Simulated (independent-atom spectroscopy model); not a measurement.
# Ni₂GeO₄: electron backscattering and penetration

Material: Ni₂GeO₄, density 6.072 g/cm³ (from a DFT-relaxed cell). Simulated by single-scattering Monte Carlo in a thick homogeneous target (6000 tracks per energy, so values carry statistical noise): Dirac partial-wave elastic cross sections of free atoms and continuous slowing down by the Joy-Luo formula, without straggling or secondary electrons. Tracks are followed down to 3 % of the beam energy or 100 eV, whichever is larger.

Beam tilt 70° from the normal.

| beam (keV) | backscatter coefficient | mean exit energy / beam energy | depth holding 99 % of tracks (nm) | median deposition depth (nm) | radius holding 90 % of exits (nm) |
| --- | --- | --- | --- | --- | --- |
| 2 | 0.52 | 0.73 | 30 | 6.2 | 21 |
| 7 | 0.55 | 0.78 | 210 | 51 | 150 |
| 50 | 0.54 | 0.80 | 5900 | 1600 | 3900 |

Run: 0.81 s of CPU time on 1 thread of Intel(R) Xeon(R) Processor @ 2.60GHz (shared host), peak memory 0.87 GiB.
